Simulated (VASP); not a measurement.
# NiO2 (P6_3/mmc) in VASP: reference runs

Reference runs on NiO2: the cell as given and a disturbed copy.

Program: VASP 6.6.1. These are calculated values, not measurements. Logs are shortened: lines on timing, memory, paths and dates and some standing lists are left out, and cuts for length are marked.

## (1) The crystal as given

The structure is hexagonal, space group P6_3/mmc (No. 194). The conventional cell has a = 2.912 Å, b = 2.912 Å, c = 10.555 Å, α = 90.00°, β = 90.00°, γ = 120.00°. Ni (site symmetry -3m) has 6 O at 1.93 Å as nearest neighbours. O (site symmetry 3m) has 3 Ni at 1.93 Å as nearest neighbours.

The cell comes from a database or a generator and needn't be the stable form of this composition.

## (2) Single point, PBE, collinear spin, ferromagnetic start

Input file INCAR:

```
SYSTEM = NiO2
PREC = Accurate ; ENCUT = 520
EDIFF = 1E-7 ; ISMEAR = -1
SIGMA = 0.05 ; LREAL = .FALSE.
LASPH = .TRUE. ; NELM = 150
ALGO = Normal ; ISIF = 2
LWAVE = .FALSE. ; LCHARG = .FALSE.
ISPIN = 2 ; MAGMOM = 1 1 0 0 0 0
LORBIT = 11 ; LMAXMIX = 4
GGA = PE ; NBANDS = 35
```

Input file KPOINTS:

```
Automatic mesh
0
G
  10 10 3
  0 0 0
```

Input file POSCAR:

```
NiO2
1.0
    2.9121517351      0.0000000000      0.0000000000
   -1.4560758676      2.5219973823      0.0000000000
    0.0000000000      0.0000000000     10.5552700000
Ni O
2 4
Direct
    0.0000000000      0.0000000000      0.5000000000
    0.0000000000      0.0000000000      0.0000000000
    0.3333333333      0.6666666667      0.5890790000
    0.3333333333      0.6666666667      0.9109210000
    0.6666666667      0.3333333333      0.4109210000
    0.6666666667      0.3333333333      0.0890790000
```

Potentials or basis: VASP PAW PBE potentials, release 64 (Ni, O).

Launch:

```console
$ cat potpaw_PBE.64/Ni/POTCAR potpaw_PBE.64/O/POTCAR > POTCAR
$ mpirun -np 1 vasp_std > vasp.out
```

OUTCAR:

```text
SYSTEM = NiO2
   PREC = Accurate
   ENCUT = 520
   EDIFF = 1E-7
   ISMEAR = -1
   LREAL = .FALSE.
   LASPH = .TRUE.
   NELM = 150
   ISIF = 2
   ISPIN = 2
   LORBIT = 11
   GGA = PE

 ion  position               nearest neighbor table
   1  0.000  0.000  0.500-   3 1.93   5 1.93   5 1.93   3 1.93   5 1.93   3 1.93
   2  0.000  0.000  0.000-   4 1.93   6 1.93   6 1.93   4 1.93   6 1.93   4 1.93
   3  0.333  0.667  0.589-   1 1.93   1 1.93   1 1.93
   4  0.333  0.667  0.911-   2 1.93   2 1.93   2 1.93
   5  0.667  0.333  0.411-   1 1.93   1 1.93   1 1.93
   6  0.667  0.333  0.089-   2 1.93   2 1.93   2 1.93

  LATTYP: Found a hexagonal cell.
 ALAT       =     2.9121517351
 C/A-ratio  =     3.6245604488

  Lattice vectors:

 A1 = (   2.9121517351,   0.0000000000,   0.0000000000)
 A2 = (  -1.4560758676,   2.5219973823,   0.0000000000)
 A3 = (   0.0000000000,   0.0000000000,  10.5552700000)

Analysis of symmetry for initial positions (statically):
=====================================================================
 Subroutine PRICEL returns:
 Original cell was already a primitive cell.

 Routine SETGRP: Setting up the symmetry group for a
 hexagonal supercell.

 Subroutine GETGRP returns: Found 24 space group operations
 (whereof 12 operations were pure point group operations)
 out of a pool of 24 trial point group operations.

The static configuration has the point symmetry D_3d.
 The point group associated with its full space group is D_6h.

Analysis of symmetry for dynamics (positions and initial velocities):
=====================================================================
 Subroutine PRICEL returns:
 Original cell was already a primitive cell.

 Routine SETGRP: Setting up the symmetry group for a
 hexagonal supercell.

 Subroutine GETGRP returns: Found 24 space group operations
 (whereof 12 operations were pure point group operations)
 out of a pool of 24 trial point group operations.

The dynamic configuration has the point symmetry D_3d.
 The point group associated with its full space group is D_6h.

Analysis of structural, dynamic, and magnetic symmetry:
=====================================================================
 Subroutine PRICEL returns:
 Original cell was already a primitive cell.

 Routine SETGRP: Setting up the symmetry group for a
 hexagonal supercell.

 Subroutine GETGRP returns: Found 24 space group operations
 (whereof 12 operations were pure point group operations)
 out of a pool of 24 trial point group operations.

The overall configuration has the point symmetry D_3d.
 The point group associated with its full space group is D_6h.

 Subroutine INISYM returns: Found 24 space group operations
 (whereof 12 operations are pure point group operations),
 and found     1 'primitive' translations

----------------------------------------------------------------------------------------

                                     Primitive cell

  volume of cell :      77.5225

  direct lattice vectors                    reciprocal lattice vectors
     2.912151735  0.000000000  0.000000000     0.343388701  0.198255559  0.000000000
    -1.456075868  2.521997382  0.000000000     0.000000000  0.396511117  0.000000000
     0.000000000  0.000000000 10.555270000     0.000000000  0.000000000  0.094739405

  length of vectors
     2.912151735  2.912151735 10.555270000     0.396511117  0.396511117  0.094739405

  position of ions in fractional coordinates (direct lattice)
     0.000000000  0.000000000  0.500000000
     0.000000000  0.000000000  0.000000000
     0.333333333  0.666666667  0.589079000
     0.333333333  0.666666667  0.910921000
     0.666666667  0.333333333  0.410921000
     0.666666667  0.333333333  0.089079000

  ion indices of the primitive-cell ions
   primitive index   ion index
                 1           1
                 2           2
                 3           3
                 4           4
                 5           5
                 6           6

----------------------------------------------------------------------------------------

 KPOINTS: Automatic mesh

Automatic generation of k-mesh.
 Grid dimensions read from file:
 generate k-points for:   10   10    3

 Generating k-lattice:

  Cartesian coordinates                     Fractional coordinates (reciprocal lattice)
     0.034338870  0.019825556  0.000000000     0.100000000  0.000000000  0.000000000
     0.000000000  0.039651112  0.000000000     0.000000000  0.100000000  0.000000000
     0.000000000  0.000000000  0.031579802     0.000000000  0.000000000  0.333333333

  Length of vectors
     0.039651112  0.039651112  0.031579802

  Shift w.r.t. Gamma in fractional coordinates (k-lattice)
     0.000000000  0.000000000  0.000000000

 Subroutine IBZKPT returns following result:
 ===========================================

 Found     28 irreducible k-points:

 Following reciprocal coordinates:
            Coordinates               Weight
  0.000000  0.000000  0.000000      1.000000
  0.100000 -0.000000  0.000000      6.000000
  0.200000 -0.000000  0.000000      6.000000
  0.300000  0.000000  0.000000      6.000000
  0.400000  0.000000  0.000000      6.000000
  0.500000  0.000000  0.000000      3.000000
[... 16 lines left out ...]
  0.300000  0.100000  0.333333     24.000000
  0.400000  0.100000  0.333333     24.000000
 [... further k-points ...]
   k-points           NKPTS =     28   k-points in BZ     NKDIM =     28   number of bands    NBANDS=     35
   number of dos      NEDOS =    301   number of ions     NIONS =      6
   total plane-waves  NPLWV =  46080
   dimension x,y,z NGX =    24 NGY =   24 NGZ =   80
   dimension x,y,z NGXF=    48 NGYF=   48 NGZF=  160
   ions per type =               2   4
   NGX,Y,Z   is equivalent  to a cutoff of  13.70, 13.70, 12.60 a.u.
   NGXF,Y,Z  is equivalent  to a cutoff of  27.40, 27.40, 25.20 a.u.
 SYSTEM =  NiO2
   PREC   = accura    normal or accurate (medium, high low for compatibility)
   ISTART =      0    job   : 0-new  1-cont  2-samecut
   ICHARG =      2    charge: 1-file 2-atom 10-const
   ISPIN  =      2    spin polarized calculation?
   LNONCOLLINEAR =      F non collinear calculations
   LSORBIT =      F    spin-orbit coupling
   LASPH  =      T    aspherical Exc in radial PAW
   ENCUT  =  520.0 eV  38.22 Ry    6.18 a.u.   5.41  5.41 19.63*2*pi/ulx,y,z
   NELM   =    150;   NELMIN=  2; NELMDL= -5     # of ELM steps
   EDIFF  = 0.1E-06   stopping-criterion for ELM
   LREAL  =      F    real-space projection
   EDIFFG = 0.1E-05   stopping-criterion for IOM
   NSW    =      0    number of steps for IOM
   IBRION =     -1    ionic relax: 0-MD 1-quasi-New 2-CG
   NFREE  =      0    steps in history (QN), initial steepest desc. (CG)
   ISIF   =      2    stress and relaxation
   ISYM   =      2    0-nonsym 1-usesym 2-fastsym
   POTIM  = 0.5000    time-step for ionic-motion
   TEBEG  =    0.0;   TEEND  =   0.0 temperature during run
   PSTRESS=    0.0 pullay stress
   NELECT =      44.0000    total number of electrons
   NUPDOWN=      -1.0000    fix difference up-down
   EMIN   =  10.00;   EMAX   =-10.00  energy-range for DOS
   EFERMI =   0.00;   METHOD = LEGACY
   ISMEAR =    -1;   SIGMA  =   0.05  broadening in eV -4-tet -1-fermi 0-gaus
   EFERMI_NEDOS =   21; number of points for ismear=-14 and -15
   IALGO  =     38    algorithm
   IMIX   =      4    mixing-type and parameters
     AMIX     =   0.40;   BMIX     =  1.00
     AMIX_MAG =   1.60;   BMIX_MAG =  1.00
  volume/ion in A,a.u.               =      12.92        87.19
  Fermi-wavevector in a.u.,A,eV,Ry     =   1.355449  2.561427 24.997181  1.837241
  Thomas-Fermi vector in A             =   2.482535
   LORBIT       =     11    0 simple, 1 ext, 2 COOP (PROOUT), +10 PAW based schemes
   GGA     = PE    functional components
   LHFCALC =     F    Hartree Fock is set to
   AEXX    =    0.0000 exact exchange contribution
   IVDW    =     0    specifies the selected vdW correction
   LEPSILON=     F    determine dielectric tensor
   LRPA    =     F    only Hartree local field effects (RPA)
 spin polarized calculation
  energy-cutoff  :      520.00
  volume of cell :       77.52
 maximum number of plane-waves:      2163
 NGX is ok and might be reduce to    24
   NGX = 11   NGY = 11   NGZ = 39

 number of electron      43.9999960 magnetization       0.0018399

 number of electron      43.9999960 magnetization      -0.0000213

 Free energy of the ion-electron system (eV)
  ---------------------------------------------------
  ext. energy  EPLUGINS =         0.00000000
  ---------------------------------------------------
  free energy    TOTEN  =       -34.77542799 eV

  energy without entropy =      -34.77541579  energy(sigma->0) =      -34.77542189

 E-fermi :   1.0603     XC(G=0):  -9.4332

 val. band max:        0.5706111230   @ k =   0.1000  -0.0000   0.0000
 cond. band min:       1.5215202704   @ k =   0.3000   0.0000   0.0000
 fundamental gap:      0.9509091474
 Fermi energy:         1.0602878434

 spin component 1

 k-point     1 :       0.0000    0.0000    0.0000
  band No.  band energies     occupation
      1     -18.2307      1.00000
      2     -18.2062      1.00000
      3     -16.1799      1.00000
      4     -16.1363      1.00000
      5      -4.3443      1.00000
      6      -4.3443      1.00000
[... 26 lines left out ...]
     33      19.2610      0.00000
     34      19.2619      0.00000

 k-point     2 :       0.1000   -0.0000    0.0000
  band No.  band energies     occupation
      1     -18.1224      1.00000
      2     -18.0984      1.00000
      3     -16.1863      1.00000
      4     -16.1450      1.00000
      5      -4.4055      1.00000
      6      -4.3790      1.00000
[... 26 lines left out ...]
     33      18.3533      0.00000
     34      18.4607      0.00000
[... 775 lines left out ...]
     33      15.9513      0.00000
     34      16.3920      0.00000

 k-point    24 :       0.4000    0.1000    0.3333
  band No.  band energies     occupation
      1     -16.7623      1.00000
      2     -16.7519      1.00000
      3     -16.4489      1.00000
      4     -16.4376      1.00000
      5      -5.0902      1.00000
      6      -5.0646      1.00000
[... 26 lines left out ...]
     33      16.2415      0.00000
     34      16.5437      0.00000

 [... further k-points ...]

 spin component 2

 k-point     1 :       0.0000    0.0000    0.0000
  band No.  band energies     occupation
      1     -18.2307      1.00000
      2     -18.2062      1.00000
      3     -16.1799      1.00000
      4     -16.1363      1.00000
      5      -4.3443      1.00000
      6      -4.3443      1.00000
[... 26 lines left out ...]
     33      19.2610      0.00000
     34      19.2612      0.00000

 k-point     2 :       0.1000   -0.0000    0.0000
  band No.  band energies     occupation
      1     -18.1224      1.00000
      2     -18.0984      1.00000
      3     -16.1863      1.00000
      4     -16.1450      1.00000
      5      -4.4055      1.00000
      6      -4.3790      1.00000
[... 26 lines left out ...]
     33      18.3533      0.00000
     34      18.4607      0.00000
[... 775 lines left out ...]
     33      15.9513      0.00000
     34      16.3919      0.00000

 k-point    24 :       0.4000    0.1000    0.3333
  band No.  band energies     occupation
      1     -16.7623      1.00000
      2     -16.7519      1.00000
      3     -16.4489      1.00000
      4     -16.4376      1.00000
      5      -5.0902      1.00000
      6      -5.0646      1.00000
[... 26 lines left out ...]
     33      16.2415      0.00000
     34      16.5437      0.00000

 [... further k-points ...]

 [bands above 34 left out]

------------------------ aborting loop because EDIFF is reached ----------------------------------------

  FORCE on cell =-STRESS in cart. coord.  units (eV):
  Direction    XX          YY          ZZ          XY          YZ          ZX
  --------------------------------------------------------------------------------------
  -------------------------------------------------------------------------------------
  Total       -5.6776619     -5.6776619     -2.0408115      0.0000000      0.0000000      0.0000000
  in kB     -117.3416331   -117.3416331    -42.1779534      0.0000000      0.0000000      0.0000000
  external PRESSURE =     -92.2870732 kB  Pullay stress =       0.0000000 kB

 VOLUME and BASIS-vectors are now :
 -----------------------------------------------------------------------------
  energy-cutoff  :      520.00
  volume of cell :       77.52
      direct lattice vectors                 reciprocal lattice vectors
     2.912151735  0.000000000  0.000000000     0.343388701  0.198255559  0.000000000
    -1.456075868  2.521997382  0.000000000     0.000000000  0.396511117  0.000000000
     0.000000000  0.000000000 10.555270000     0.000000000  0.000000000  0.094739405

 POSITION                                       TOTAL-FORCE (eV/Angst)
 -----------------------------------------------------------------------------------
      0.00000      0.00000      5.27764        -0.000000      0.000000      0.000000
      0.00000      0.00000      0.00000        -0.000000      0.000000      0.000000
     -0.00000      1.68133      6.21789         0.000000     -0.000000     -0.543733
     -0.00000      1.68133      9.61502         0.000000      0.000000      0.543733
      1.45608      0.84067      4.33738         0.000000     -0.000000      0.543733
      1.45608      0.84067      0.94025        -0.000000     -0.000000     -0.543733
 -----------------------------------------------------------------------------------
    total drift:                               -0.000000      0.000000      0.000000

  FREE ENERGIE OF THE ION-ELECTRON SYSTEM (eV)
  ---------------------------------------------------
  free  energy   TOTEN  =       -34.7754279948 eV

  energy  without entropy=      -34.7754157916  energy(sigma->0) =      -34.77542189

 total charge

# of ion       s       p       d       tot
------------------------------------------
    1        0.458   0.678   8.134   9.269
    2        0.458   0.678   8.134   9.269
    3        1.592   3.281   0.000   4.873
    4        1.592   3.281   0.000   4.873
    5        1.592   3.281   0.000   4.873
    6        1.592   3.281   0.000   4.873
--------------------------------------------------
tot          7.284  14.477  16.267  38.029

 magnetization (x)

# of ion       s       p       d       tot
------------------------------------------
    1        0.000   0.000  -0.000  -0.000
    2        0.000   0.000  -0.000  -0.000
    3       -0.000   0.000   0.000   0.000
    4       -0.000   0.000   0.000   0.000
    5       -0.000   0.000   0.000   0.000
    6       -0.000   0.000   0.000   0.000
--------------------------------------------------
tot         -0.000   0.000  -0.000  -0.000
```

Run time: 2.9 min. Hardware: 1 thread of Intel Xeon Platinum 8375C at 2.90GHz (Ice Lake), shared host; peak memory 0.29 GiB.

Results:

* Free energy: -34.7754 eV
* Pressure: -9.2 GPa
* Largest force: 0.544 eV/Å
* Band gap on the k mesh: 0.95 eV, indirect (least direct gap 1.24 eV)
* Net moment: 0.00 μB per cell
* Valence electrons inside the program's atomic spheres: Ni 9.27; O 4.87

Forces in eV/Å, atoms in the order of the input:
```
Ni   0.000  0.000  0.000
Ni   0.000  0.000  0.000
O    0.000  0.000 -0.544
O    0.000  0.000  0.544
O    0.000  0.000  0.544
O    0.000  0.000 -0.544
```

Caveat: an odd mesh through Γ misses points on the zone boundary, where band edges often lie.

## (3) Single point, PBE, collinear spin, ferromagnetic start (atoms moved at random, drawn with an rms of 0.05 Å)

Input file INCAR:

```
SYSTEM = NiO2
PREC = Accurate
ENCUT = 520
EDIFF = 1E-7
ISMEAR = -1
SIGMA = 0.05
LREAL = .False.
LASPH = .True.
NELM = 120
ALGO = Normal
ISIF = 2
LWAVE = .False.
LCHARG = .False.
ISPIN = 2
MAGMOM = 1 1 0 0 0 0
LORBIT = 11
LMAXMIX = 4
GGA = PE
NBANDS = 35
```

Input file KPOINTS:

```
regular mesh
0
Gamma
  10 10 3
  0 0 0
```

Input file POSCAR:

```
NiO2
1.0
    2.9121517351      0.0000000000      0.0000000000
   -1.4560758676      2.5219973823      0.0000000000
    0.0000000000      0.0000000000     10.5552700000
Ni O
2 4
Direct
    0.0037330000      0.0003080000      0.5038420000
   -0.0259150000     -0.0060940000      0.0047410000
    0.3317570000      0.6532460000      0.5902020000
    0.3278410000      0.6786390000      0.9158640000
    0.6665610000      0.3233310000      0.4111290000
    0.6636720000      0.3359030000      0.0928430000
```

Potentials or basis: VASP PAW PBE potentials, release 64 (Ni, O).

Launch:

```console
$ cat potpaw_PBE.64/Ni/POTCAR potpaw_PBE.64/O/POTCAR > POTCAR
$ mpirun -np 1 vasp_std > vasp.out
```

It took 11 min on 1 thread of AMD EPYC 9R45 (Zen 5), shared host; peak memory 0.61 GiB.

Results (log left out):

```yaml
Free_energy: -34.7234 eV
Pressure: -8.8 GPa
Largest_force: 1.053 eV/Å
Band_gap_on_the_k_mesh: 0.93 eV, indirect (least direct gap 1.22 eV)
Net_moment: 0.00 μB per cell
Valence_electrons_inside_the_program's_atomic_spheres: Ni 9.26, 9.29; O 4.88, 4.86
```

Forces on the atoms (eV/Å):
```
Ni   0.072 -0.536 -0.875
Ni   0.780  0.565 -0.104
O   -0.041  0.346 -0.156
O   -0.292 -0.415  0.463
O   -0.031  0.189  1.036
O   -0.488 -0.150 -0.363
```

Stress tensor (GPa, compression positive):
```
-11.28  -0.04  -0.39
 -0.04 -11.27   0.79
 -0.39   0.79  -3.95
```

Levels at points of the mesh, in eV from the valence-band top:
Spin up:
| k point | band 20 | band 21 | band 22 | band 23 | band 24 | band 25 |
| --- | --- | --- | --- | --- | --- | --- |
| (0.00, 0.00, 0.00) | -0.77 | -0.22 | -0.07 | 2.02 | 2.03 | 2.05 |
| (0.50, 0.00, 0.00) | -1.24 | -0.94 | -0.91 | 1.30 | 1.47 | 1.96 |
| (0.00, 0.50, 0.00) | -1.26 | -0.96 | -0.91 | 1.29 | 1.46 | 1.94 |
| (0.50, 0.50, 0.00) | -1.28 | -0.95 | -0.92 | 1.30 | 1.47 | 1.95 |
Spin down:
```csv
k point,band 19,band 20,band 21,band 22,band 23,band 24,band 25,band 26
"(0.00, 0.00, 0.00)",-0.83,-0.77,-0.22,-0.07,2.02,2.03,2.05,2.12
"(0.50, 0.00, 0.00)",-1.38,-1.24,-0.94,-0.91,1.30,1.47,1.96,2.02
"(0.00, 0.50, 0.00)",-1.44,-1.26,-0.96,-0.91,1.29,1.46,1.94,2.04
"(0.50, 0.50, 0.00)",-1.42,-1.28,-0.95,-0.92,1.30,1.47,1.95,1.97
```

Caveat: an odd mesh through Γ misses points on the zone boundary, where band edges often lie.
